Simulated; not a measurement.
YN: the effect of exact exchange

YN:

```
Y N
1.0
     0.00000    2.64799    2.64799
     2.64799    0.00000    2.64799
     2.64799    2.64799    0.00000
Y N
1 1
Direct
  0.00000 0.00000 0.00000
  0.25000 0.25000 0.25000
```

The cell comes from a database or a generator and needn't be the stable form of this composition.

Alike in all runs:

- Program: an electronic-structure code
- Task: single point
- Functional: HSE06 form with a typed share of exact exchange
- Potentials or basis: built-in PAW
- Cutoff: 420 eV (not typed: the program's choice for these potentials)
- k mesh: 5 × 5 × 5
- Occupations: fermi-dirac, width 0.05 eV
- Spin: no spin polarisation

Question: One run gave: gap on the mesh 3.47 eV; pressure -3.1 GPa. Which exact exchange did it use?
A. 0.15
B. 0.2
C. 0.5
D. 0.05
E. 0.3

Answer: E.

```csv
exact exchange,gap on the mesh (eV),pressure (GPa)
0.05,2.43,-1.4
0.1,2.63,-1.8
0.15,2.83,-2.1
0.2,3.04,-2.4
0.25,3.25,-2.8
0.3,3.47,-3.1
0.4,3.91,-3.7
0.5,4.37,-4.3
```

Caveats: odd divisions of the mesh miss points on the zone boundary, where band edges often lie, so the gap on the mesh can be too wide; the PAW data sets come from PBE, with cores solved anew for the run's functional, which leaves a small shift of forces and pressure; the thresholds are loose for stress.

A k mesh can miss the band edges.

Run times: 8 timed runs behind this (inputs of 2 atoms) took 16 to 23 s of wall time each (median 16 s), on 2 threads of Intel Xeon at 2.7 GHz. Launch command: `dft run input.yaml --threads 2 --pin off --max-ram 5632MiB --backend cpu --events-out ev --progress --plain --runs-dir out`. The hosts were shared, and the program was a development build.
